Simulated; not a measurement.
**Ir (211): surface energy and levels**

This session takes Ir and sets out to relax the bulk, then cut the (211) surface, relax it and get its surface energy and levels.

Method: DFT PBEsol, scalar-relativistic, plane waves, PAW.

**Experimental background.**

Iridium (fcc metal, Fm-3m): electronic spectra and dielectric response

Iridium is a face-centred cubic metal held together largely by a broad, partly filled 5d band that crosses the Fermi level, so its low-energy optical response joins free-carrier and interband parts. Reflectivity of a sputtered polycrystalline film on oxidised silicon at room temperature, analysed by Kramers–Kronig transformation and Drude–Lorentz fitting, gives a bound-charge dielectric constant at zero frequency of 48 ± 10 [3]. This excludes the Drude term and corresponds to the interband part of a calculated response. Because the crystal is cubic, the film gives the same optical information as a single crystal [3]. The interband absorption peaks include those at 1.0, 1.9, 3.1 and 4.2 eV; they are assigned to transitions from occupied to empty 5d bands with the help of a calculated density of states [3].

Valence-band photoemission on iridium powder places the d-band centre at −3.99 eV relative to the Fermi level [4]. The spectrum samples occupied states only, so a centre taken over the whole d band would lie higher.

The empty 5d states appear at the L₃ edge. The fitted white-line maximum of a powder at room temperature is at 11218.1 ± 0.1 eV [1], while the first derivative for a metal foil gives a threshold of 11215.8 eV [2]. The two mark different points of the edge and need not coincide.

For the metallic component of the 4f₇/₂ and 4f₅/₂ core levels, photoemission gives about 61.0 and 64.0 eV in an anodised Ir(Ni) film on glassy carbon [5], and 60.8 and 63.8 eV in a partly oxidised film grown by atomic layer deposition on NiO/Ni/ZrO₂/n-Si [6]. The spin-orbit splitting is 3.0 eV in both.

Sources

[1] "Spin-Orbit Coupling in Iridium-Based 5d Compounds Probed by X-ray Absorption Spectroscopy" (2012, arXiv:1205.6540)
[2] "Iridium Single Atoms to Nanoparticles: Nurturing the Local Synergy with Cobalt‐Oxide Supported Palladium Nanoparticles for Oxygen Reduction Reaction" (2024, doi:10.1002/advs.202404076)
[3] "Dielectric constants of Ir, Ru, Pt, and IrO2: Contributions from bound charges" (2006, arXiv:cond-mat/0607027)
[4] "Sub-10-nm-sized Au@AuxIr1−x metal-core/alloy-shell nanoparticles as highly durable catalysts for acidic water splitting" (2024, doi:10.1093/nsr/nwae056)
[5] "Oxygen Evolution Reaction at IrO2/Ir(Ni) Film Electrodes Prepared by Galvanic Replacement and Anodization: Effect of Precursor Ni Film Thickness" (2019, doi:10.3390/molecules24112095)
[6] "Atomically dispersed iridium catalysts on silicon photoanode for efficient photoelectrochemical water splitting" (2023, doi:10.1038/s41467-023-36335-0)

The values used for the comparison:

“Phase stability and electronic structure of iridium metal at the megabar range”, 2019, pmc:6586894 reports, for a powder of Ir: lattice constant a 3.837 ± 0.001 Å.

The runs below are set against these values where they give the same quantity.

**1. The system as given**

Symmetry: Fm-3m, No. 225, cubic system. The conventional cell has a = 3.840 Å, b = 3.840 Å, c = 3.840 Å, α = 90.00°, β = 90.00°, γ = 90.00°. Around Ir (site symmetry m-3m) lie 12 Ir at 2.72 Å.

Structure file:

```xyz
1
Lattice="0.0000 1.9200 1.9200 1.9200 0.0000 1.9200 1.9200 1.9200 0.0000" Properties=species:S:1:pos:R:3 pbc="T T T"
Ir    0.0000    0.0000    0.0000
```

**2. A first look at the start**

input.yaml reads:

```yaml
crystal:
  lattice:
    - [0.0, 1.9200010851, 1.9200010851]
    - [1.9200010851, 0.0, 1.9200010851]
    - [1.9200010851, 1.9200010851, 0.0]
  atoms:
    - { symbol: Ir, position: [0.0, 0.0, 0.0] }
basis:
  ecutwfc: 420
kpoints:
  mp_grid: { grid: [8, 8, 8] }
hamiltonian:
  xc: pbesol
scf:
  occupations: { method: gaussian, width: 0.1 }
output:
  forces: true
  stress: true
  eigenvalues: true
```

Started as:

```console
$ dft run input.yaml --threads 8 --pin off --max-ram 15360MiB --backend cpu --events-out ev --progress --plain --runs-dir out
```

Standard output (excerpt; [...] marks lines left out):

```text
Warning: RAYON_NUM_THREADS=8 ignored (pool sized by the plan → 8); use --threads N
[...]
Pseudopotentials: kind: paw
Pseudopotential: Ir, paw, valence charge 17, recommended cutoff 420 eV (normal), Ir.paw
Functional definition: PBEsol
[...]
Crystal: 1 atoms, lattice volume = 14.156 Å³
Basis set: ecut = 420 eV, 283 PW (Γ), exchange–correlation on 40×40×40 points (8 copies of the dense FFT grid, shifted against one another)
Bands: 13, of which v1, the nominal top of the filled ones, is band 9 counted from 1 (8 counted from 0)
Symmetry: 48 space group operations
Space group: Fm-3m (ITA 225), of the structure as read, at distance tolerance 2.4e-5 Å
k-points: 29 of 512
[...]
SCF converged after 6 iterations
Free energy (F): -11798.960265 eV
[...]
E sigma→0 (E₀):  -11798.955692 eV
Entropy (-TS):   -0.009145 eV (-9.145 meV/atom)
Fermi energy:    25.687666 eV
[...]
--- Forces (eV/Å), atoms counted from 1 ---
  atom   1  Ir    -0.00000000    -0.00000000     0.00000000
[...]
--- Stress (GPa, compression-positive) ---
       -1.428527      -0.000000       0.000000
       -0.000000      -1.428527      -0.000000
       -0.000000       0.000000      -1.428527
  P = ⅓ Tr σ = -1.4285 GPa (-14.285 kbar)
--- Band table (eV; the first three rows and the last of 29) ---
  k-point 0: bands = ["-67.2506", "-23.7013", "-23.7013", "-23.7013", "14.4583", "21.7315", "21.7315", "21.7315", "24.4610", "24.4610", "39.1881", "44.7081", "44.7081"]
[...]
```

Run time: 0.84 s. Hardware: 8 threads of Arm Neoverse V1, shared host; peak memory 0.26 GiB.

Read-out: pressure -1.4 GPa, largest force 0.00 eV/Å, gap on this mesh none (metal). The gap decides the next run's mesh: 18×18×18 points.

**3. Full relaxation**

input.yaml: that of step 2 with these lines changed.

```diff
@@ -10,3 +10,3 @@
 kpoints:
-  mp_grid: { grid: [8, 8, 8] }
+  mp_grid: { grid: [18, 18, 18] }
 hamiltonian:
@@ -19 +19,6 @@
   eigenvalues: true
+relax:
+  adjacent_minimum: "off"
+  f_tol: 0.005
+  max_steps: 80
+  cell: { stress_tol: 0.05 }
```

Started as:

```console
$ dft run input.yaml --threads 8 --pin off --max-ram 15360MiB --backend cpu --events-out ev --progress --plain --runs-dir out
```

Standard output:

```text
Warning: RAYON_NUM_THREADS=8 ignored (pool sized by the plan → 8); use --threads N
Engine: dft, aarch64-unknown-linux-gnu
[... 3 set-up lines as earlier in the session ...]
  exchange = pbesol_x
  correlation = pbesol_c
Crystal: 1 atoms, lattice volume = 14.156 Å³
Basis set: ecut = 420 eV, 283 PW (Γ), exchange–correlation on 40×40×40 points (8 copies of the dense FFT grid, shifted against one another)
Bands: 13, of which v1, the nominal top of the filled ones, is band 9 counted from 1 (8 counted from 0)
[... 2 set-up lines as earlier in the session ...]
k-points: 195 of 5832
Non-local potential: Ir, projectors of the file, l = 0: 3, l = 1: 2, l = 2: 2, l = 3: 1
PAW form: soft (Blöchl's): semilocal exchange-correlation on the pseudo side does not see the compensation charge
PAW frozen core: Ir, regenerated for the run's functional, and the local potential with it (the file was generated under x = pbe(κ = 0.804, μ = 0.2195149727645171), c = pbe(β = 0.06672455060314922))
PAW one-centre angular grid: Ir, 590 points (default); XC on 64 Gauss nodes
Initial density: superposition of atomic densities (neutral atoms: chi_scale 0, normalization atom), corrected by the library's trained network
Initial wavefunctions: pseudopotential atomic-orbital guess
Functional: x = pbesol(κ = 0.804, μ = 0.12345679012345678), c = pbesol(β = 0.046)
SCF iter   1: F=—  HF=-11799.037688 eV  |F-HF|=—  |Δ(HF+E_count)|=         —  Δρ=5.55e-3  dr2=1.88e-3  ethr=1.77e-3  ⟨swp⟩=5.0  Hψ=12749  notcnv=0
preconditioner: auto → none  [metal: Δε(μ)=0.018 eV  Ē_g=14.209 eV  σ=0.100 eV  W_gap=0.10  n_scr=0 (ndim 8)  ℏωp=29.6 eV  f_vac=0.000  D(μ)=1.01/eV (n_scr^D=14)]
SCF iter   2: F=—  HF=-11799.037335 eV  |F-HF|=—  |Δ(HF+E_count)|=   3.52e-4  Δρ=2.30e-3  dr2=1.10e-4  ethr=1.10e-5  ⟨swp⟩=2.4  Hψ=5204  notcnv=0
SCF iter   3: F=—  HF=-11799.037458 eV  |F-HF|=—  |Δ(HF+E_count)|=   1.23e-4  Δρ=1.04e-3  dr2=2.19e-5  ethr=6.48e-7  ⟨swp⟩=1.1  Hψ=2543  notcnv=0
SCF iter   4: F=—  HF=-11799.037489 eV  |F-HF|=—  |Δ(HF+E_count)|=   3.10e-5  Δρ=3.94e-5  dr2=7.96e-8  ethr=1.29e-7  ⟨swp⟩=2.1  Hψ=3352  notcnv=0
iter 5 did not close the SCF: its close was put off for the readings that it lacked (scf_convergence_deferred on its scf_iter line)
SCF iter   5: F=-11799.037489 eV  HF=-11799.037489 eV  |F-HF|=3.59e-9  |Δ(HF+E_count)|=   1.33e-8  Δρ=6.43e-6  dr2=4.97e-9  ethr=4.68e-10  ⟨swp⟩=2.4  Hψ=3663  notcnv=0
SCF iter   6: F=-11799.037489 eV  HF=-11799.037489 eV  |F-HF|=5.09e-11  |Δ(HF+E_count)|=   1.68e-9  Δρ=8.57e-7  dr2=7.59e-11  ethr=2.92e-11  ⟨swp⟩=3.0  Hψ=8149  notcnv=0
SCF 1 converged in 6 iterations: F = -11799.037489 eV  dr2 = 7.59e-11
relax step   1: F+E_penalty+E_count = -11799.03748915 eV  Δ(F+E_penalty+E_count) = +0.000e0 eV  max|allowed force component| = 0.000e0 eV/Å  Δτ_max = 0.0000 Å  P = -2.894 GPa  Ω = 14.156 Å³  (6 SCF iters, dr2 threshold 1.00e-7 eV, accepted)
Crystal: 1 atoms, lattice volume = 13.853 Å³
Initial density: handed on by an earlier stage of this run
Initial wavefunctions: those handed on with the density
iter 1 solved again at ethr=4.75e-7 eV; its pass at ethr=3.10e-3 eV (dr2=8.08e-5 eV) is discarded
SCF iter   1: F=—  HF=-11799.035240 eV  |F-HF|=—  |Δ(HF+E_count)|=         —  Δρ=9.56e-4  dr2=6.49e-5  ethr=4.75e-7  ⟨swp⟩=1.5  Hψ=16862  notcnv=0
preconditioner: auto → none  [metal: Δε(μ)=0.020 eV  Ē_g=14.478 eV  σ=0.100 eV  W_gap=0.12  n_scr=0 (ndim 8)  ℏωp=29.9 eV  f_vac=0.000  D(μ)=0.97/eV (n_scr^D=14)]
SCF iter   2: F=—  HF=-11799.035240 eV  |F-HF|=—  |Δ(HF+E_count)|=   2.62e-7  Δρ=4.17e-4  dr2=6.03e-6  ethr=3.82e-7  ⟨swp⟩=2.1  Hψ=3290  notcnv=0
SCF iter   3: F=—  HF=-11799.035245 eV  |F-HF|=—  |Δ(HF+E_count)|=   4.87e-6  Δρ=1.39e-4  dr2=7.59e-7  ethr=3.55e-8  ⟨swp⟩=1.3  Hψ=2954  notcnv=0
SCF iter   4: F=-11799.035246 eV  HF=-11799.035246 eV  |F-HF|=5.40e-10  |Δ(HF+E_count)|=   7.78e-7  Δρ=8.47e-6  dr2=3.43e-9  ethr=5.88e-10  ⟨swp⟩=4.9  Hψ=10213  notcnv=0
SCF 2 converged in 4 iterations: F = -11799.035246 eV  dr2 = 3.43e-9
relax step   2: F+E_penalty+E_count = -11799.03524554 eV  Δ(F+E_penalty+E_count) = +2.244e-3 eV  max|allowed force component| = 0.000e0 eV/Å  Δτ_max = 0.0000 Å  P = +5.588 GPa  Ω = 13.853 Å³  energy of the carried Pulay correction = +1.286e-4 eV  (4 SCF iters, dr2 threshold 1.00e-7 eV, rejected (line search))
Crystal: 1 atoms, lattice volume = 14.051 Å³
iter 1 solved again at ethr=1.25e-7 eV; its pass at ethr=3.10e-3 eV (dr2=2.13e-5 eV) is discarded
SCF iter   1: F=—  HF=-11799.038508 eV  |F-HF|=—  |Δ(HF+E_count)|=         —  Δρ=6.23e-4  dr2=2.81e-5  ethr=1.25e-7  ⟨swp⟩=2.9  Hψ=17872  notcnv=0
preconditioner: auto → none  [metal: Δε(μ)=0.018 eV  Ē_g=14.306 eV  σ=0.100 eV  W_gap=0.10  n_scr=0 (ndim 8)  ℏωp=29.7 eV  f_vac=0.000  D(μ)=1.00/eV (n_scr^D=14)]
SCF iter   2: F=—  HF=-11799.038508 eV  |F-HF|=—  |Δ(HF+E_count)|=   3.75e-7  Δρ=2.75e-4  dr2=2.71e-6  ethr=1.25e-7  ⟨swp⟩=2.0  Hψ=3419  notcnv=0
SCF iter   3: F=—  HF=-11799.038511 eV  |F-HF|=—  |Δ(HF+E_count)|=   2.95e-6  Δρ=9.18e-5  dr2=3.45e-7  ethr=1.60e-8  ⟨swp⟩=1.5  Hψ=3154  notcnv=0
SCF iter   4: F=—  HF=-11799.038513 eV  |F-HF|=—  |Δ(HF+E_count)|=   2.25e-6  Δρ=5.49e-6  dr2=1.39e-9  ethr=2.03e-9  ⟨swp⟩=2.0  Hψ=3192  notcnv=0
SCF iter   5: F=-11799.038513 eV  HF=-11799.038513 eV  |F-HF|=7.28e-12  |Δ(HF+E_count)|=  8.59e-10  Δρ=1.72e-7  dr2=6.25e-13  ethr=1.00e-12  ⟨swp⟩=4.4  Hψ=11607  notcnv=0
SCF 3 converged in 5 iterations: F = -11799.038513 eV  dr2 = 6.25e-13
relax step   3: F+E_penalty+E_count = -11799.03851318 eV  Δ(F+E_penalty+E_count) = -1.024e-3 eV  max|allowed force component| = 0.000e0 eV/Å  Δτ_max = 0.0000 Å  P = -0.083 GPa  Ω = 14.051 Å³  energy of the carried Pulay correction = +4.417e-5 eV  (5 SCF iters, accepted)
Crystal: 1 atoms, lattice volume = 14.048 Å³
iter 1 solved again at ethr=3.50e-11 eV; its pass at ethr=3.10e-3 eV (dr2=5.95e-9 eV) is discarded
SCF iter   1: F=—  HF=-11799.038515 eV  |F-HF|=—  |Δ(HF+E_count)|=         —  Δρ=9.72e-6  dr2=7.01e-9  ethr=3.50e-11  ⟨swp⟩=2.6  Hψ=16931  notcnv=0
preconditioner: auto → none  [metal: Δε(μ)=0.018 eV  Ē_g=14.308 eV  σ=0.100 eV  W_gap=0.10  n_scr=0 (ndim 8)  ℏωp=29.7 eV  f_vac=0.000  D(μ)=0.99/eV (n_scr^D=14)]
SCF iter   2: F=-11799.038515 eV  HF=-11799.038515 eV  |F-HF|=5.22e-10  |Δ(HF+E_count)|=   1.26e-7  Δρ=4.22e-6  dr2=6.40e-10  ethr=3.50e-11  ⟨swp⟩=3.1  Hψ=6698  notcnv=0
SCF 4 converged in 2 iterations: F = -11799.038515 eV  dr2 = 6.40e-10
relax step   4: F+E_penalty+E_count = -11799.03851525 eV  Δ(F+E_penalty+E_count) = -2.070e-6 eV  max|allowed force component| = 0.000e0 eV/Å  Δτ_max = 0.0000 Å  P = +0.001 GPa  Ω = 14.048 Å³  energy of the carried Pulay correction = +4.547e-5 eV  (2 SCF iters, dr2 threshold 1.71e-8 eV, accepted)
Initial wavefunctions: pseudopotential atomic-orbital guess (no wavefunctions were taken with the density)
iter 1 solved again at ethr=6.27e-8 eV; its pass at ethr=3.10e-3 eV (dr2=1.07e-5 eV) is discarded
SCF iter   1: F=—  HF=-11799.038465 eV  |F-HF|=—  |Δ(HF+E_count)|=         —  Δρ=2.46e-5  dr2=1.58e-8  ethr=6.27e-8  ⟨swp⟩=3.1  Hψ=19269  notcnv=0
SCF iter   2: F=—  HF=-11799.038466 eV  |F-HF|=—  |Δ(HF+E_count)|=   1.18e-6  Δρ=1.12e-5  dr2=2.93e-9  ethr=9.27e-11  ⟨swp⟩=2.4  Hψ=4097  notcnv=0
SCF iter   3: F=—  HF=-11799.038466 eV  |F-HF|=—  |Δ(HF+E_count)|=  5.48e-10  Δρ=1.06e-6  dr2=7.10e-11  ethr=1.72e-11  ⟨swp⟩=2.9  Hψ=3879  notcnv=0
SCF iter   4: F=-11799.038466 eV  HF=-11799.038466 eV  |F-HF|=1.82e-12  |Δ(HF+E_count)|=  9.09e-12  Δρ=3.57e-7  dr2=4.13e-12  ethr=1.00e-12  ⟨swp⟩=5.0  Hψ=9293  notcnv=0
SCF 5 converged in 4 iterations: F = -11799.038466 eV  dr2 = 4.13e-12
relax step   5: F+E_penalty+E_count = -11799.03846594 eV  Δ(F+E_penalty+E_count) = +4.931e-5 eV  max|allowed force component| = 0.000e0 eV/Å  Δτ_max = 0.0000 Å  P = +0.008 GPa  Ω = 14.048 Å³  stress off target by 8.46e-3 GPa  SCF on the basis re-selected at this cell (its energy is not comparable with the rows above)  (4 SCF iters)
basis re-selected at this cell: Δ(F+E_penalty+E_count) = +4.931e-5 eV, ΔP = +0.007 GPa vs the last step (what re-selecting the basis moved, of the pressure what is left beyond the Pulay correction that the steps carried, after the strain that the cell walked since its last selection, with what the two solves' SCF thresholds leave and, on support functions, any second-order correction that the steps lacked; it is no measure of the basis error at this ecutwfc). This SCF's stress stands 8.46e-3 GPa from its target on what of the cell is left free (relax.cell.stress_tol is 5.00e-2 GPa) and its largest allowed force component is 0.00e0 eV/Å (relax.f_tol is 5.00e-3 eV/Å): within both
SCF converged after 4 iterations
Free energy (F): -11799.038466 eV
Harris-Foulkes:  -11799.038466 eV  (|F-HF|=1.82e-12)
Internal energy: -11799.033492 eV  (E = F + TS)
E sigma→0 (E₀):  -11799.035979 eV
Entropy (-TS):   -0.004974 eV (-4.974 meV/atom)
Fermi energy:    25.920725 eV
--- Per-component energies (eV) ---
  E_band       = -82.130852
  E_kinetic    = 623.503337
  E_local      = -1058.006932  (includes V_loc(G=0)·N_el)
  E_nonlocal   = 75.806730
  E_hartree    = 405.504276
  E_xc         = -266.684016
  E_vxc        = -299.940537  (∫ρ·V_xc dr)
  E_paw        = -9088.723676  (= ΣΔE_a)
  E_vpaw       = -234.502088  (= ΣTr[D̂ρ^β])
  E_aug_tail   = 0.000051  (compensation charges beyond the density's cutoff)
  E_ewald      = -2490.698545
  E_core_change = 0.265285  (= ΣΔE_core)
  E_smearing   = -0.004974  (= −TS)
  E_closure    = -0.000000  (closes the sum)
  Σ components = -11799.038466   (vs F -11799.038466, Δ=0.00e0)
--- Forces (eV/Å), atoms counted from 1 ---
  atom   1  Ir    -0.00000000     0.00000000    -0.00000000
  max |Σ_I F_I| component: 3.29e-32 eV/Å
--- Stress (GPa, compression-positive) ---
        0.008455      -0.000000      -0.000000
       -0.000000       0.008455       0.000000
       -0.000000      -0.000000       0.008455
  P = ⅓ Tr σ = 0.0085 GPa (0.085 kbar)
--- Band table (eV; the first three rows and the last of 195) ---
  k-point 0: bands = ["-67.0345", "-23.4761", "-23.4761", "-23.4761", "14.6256", "21.9363", "21.9363", "21.9363", "24.6845", "24.6845", "39.4284", "44.9687", "44.9687"]
  k-point 1: bands = ["-67.0325", "-23.5016", "-23.4796", "-23.4796", "14.7652", "21.8601", "21.9969", "21.9969", "24.6438", "24.6438", "39.6719", "44.3158", "45.2019"]
  k-point 2: bands = ["-67.0266", "-23.5748", "-23.4896", "-23.4896", "15.1693", "21.6649", "22.1557", "22.1557", "24.5546", "24.5546", "40.3415", "42.9860", "45.8825"]
  k-point 194: bands = ["-66.9436", "-24.0535", "-23.9727", "-23.7851", "19.4506", "20.4216", "21.4910", "24.1520", "27.4027", "34.0735", "34.2493", "35.5301", "39.2283"]
--- Relaxed structure (4 steps of the walk, 3 accepted, 1 SCFs on fresh bases) ---
  F+E_penalty+E_count = -11799.03846594 eV   max|allowed force component| = 0.000e0 eV/Å   (the final SCF, on the basis selected at the relaxed cell)
  cell:  # Å, volume = 14.0480 Å³
    - [1.019074406579118e-34, 1.9151145661682478, 1.9151145661682478]
    - [1.9151145661682478, -2.8024546180925747e-34, 1.9151145661682478]
    - [1.9151145661682478, 1.9151145661682478, -4.840603431250811e-34]
  atoms:
    - { symbol: Ir, position: [0.0, 0.0, 0.0] }
```

Wall time 2 s (8 threads of Arm Neoverse V1, shared host); peak memory 0.33 GiB.

Step by step:

```csv
step,energy from step 1 (eV/cell),largest force component (eV/Å),pressure (GPa),volume (Å³)
1,0.0000,0.0000,-2.89,14.16
2,0.0022,0.0000,5.59,13.85
3,-0.0010,0.0000,-0.08,14.05
4,-0.0010,0.0000,0.00,14.05
5,-0.0010,0.0000,0.01,14.05
```

Step 1 is the start. Step 5 repeats the geometry before it on a plane-wave basis chosen anew for that cell, so its energy need not be comparable with the rows above. Step 2 was tried and not accepted.

Lengths and angles in the start's conventional setting:

|  | before | after | change |
| --- | --- | --- | --- |
| a (Å) | 3.840 | 3.830 | -0.3 % |
| b (Å) | 3.840 | 3.830 | -0.3 % |
| c (Å) | 3.840 | 3.830 | -0.3 % |
| volume (Å³/atom) | 14.16 | 14.05 | -0.8 % |
| shortest distance (Å) | 2.715 | 2.708 | -0.3 % |
| space group (0.01 Å) | Fm-3m | Fm-3m | same |

Forces and stress were held to the start's 48 operations: a distortion of lower symmetry was not tested.

**4. The bulk in the cell of the plane**

input.yaml reads:

```yaml
crystal:
  lattice:
    - [2.708380993, 0.0, 0.0]
    - [0.0, 6.6341514618, 0.0]
    - [1.3541904965, -2.2113838206, 0.7818422477]
  atoms:
    - { symbol: Ir, position: [0.0, 0.0, 0.0] }
basis:
  ecutwfc: 420
kpoints:
  mp_grid: { grid: [13, 5, 43] }
hamiltonian:
  xc: pbesol
scf:
  occupations: { method: gaussian, width: 0.1 }
output:
  forces: true
  stress: true
  eigenvalues: true
```

Started as:

```console
$ dft run input.yaml --threads 8 --pin off --max-ram 15360MiB --backend cpu --events-out ev --progress --plain --runs-dir out
```

Standard output (excerpt; [...] marks lines left out):

```text
Warning: crystal.symmetry: narrowed to the stabiliser of the k-point mesh — unitary ops 48 → 2; excluded 46 operations that carry a point of the 13×5×43 mesh (shift [0, 0, 0]) off the mesh (the run samples exactly the mesh kpoints.mp_grid names, as under crystal.symmetry.detect: false, [...]
Warning: RAYON_NUM_THREADS=8 ignored (pool sized by the plan → 8); use --threads N
[...]
[... 3 set-up lines as earlier in the session ...]
[...]
Crystal: 1 atoms, lattice volume = 14.048 Å³
[...]
Free energy (F): -11799.032507 eV
[...]
E sigma→0 (E₀):  -11799.029892 eV
Entropy (-TS):   -0.005230 eV (-5.230 meV/atom)
Fermi energy:    25.867161 eV
[...]
--- Forces (eV/Å), atoms counted from 1 ---
  atom   1  Ir     0.00000000     0.00000000     0.00000000
[...]
--- Stress (GPa, compression-positive) ---
       -0.297118       0.051801       0.064633
        0.051801       0.113536      -0.020768
        0.064633      -0.020768       0.549065
  P = ⅓ Tr σ = 0.1218 GPa (1.218 kbar)
--- Band table (eV; the first three rows and the last of 1398) ---
  k-point 0: bands = ["-67.0368", "-23.4824", "-23.4783", "-23.4737", "14.6255", "21.9318", "21.9354", "21.9374", "24.6819", "24.6853", "39.4278", "44.9665", "44.9692"]
[...]
```

Run time: 2.4 s. Hardware: 8 threads of Arm Neoverse V1, shared host; peak memory 0.54 GiB.

The bulk reference has the slab's in-plane cell, mesh and smearing. Its energy with the smearing taken to zero: -11799.0299 eV/atom.

**5. Cutting the (211) slab**

Planes are indexed in the bulk's conventional cell (Fm-3m (No. 225)), a = 3.830 Å, b = 3.830 Å, c = 3.830 Å, α = 90.00°, β = 90.00°, γ = 90.00°.

The slab is a (211) slab, 9.4 Å thick as cut, with 15 Å of vacuum; its outer planes are Ir (top) and Ir (bottom).

The slab as cut. Its planes from the bottom up:

```
plane  atoms per cell  height over the lowest (Å)
    1              Ir                        0.00
    2              Ir                        0.78
    3              Ir                        1.56
    4              Ir                        2.35
    5              Ir                        3.13
    6              Ir                        3.91
    7              Ir                        4.69
    8              Ir                        5.47
    9              Ir                        6.25
   10              Ir                        7.04
   11              Ir                        7.82
   12              Ir                        8.60
   13              Ir                        9.38
```

[end of part 1 of 3]
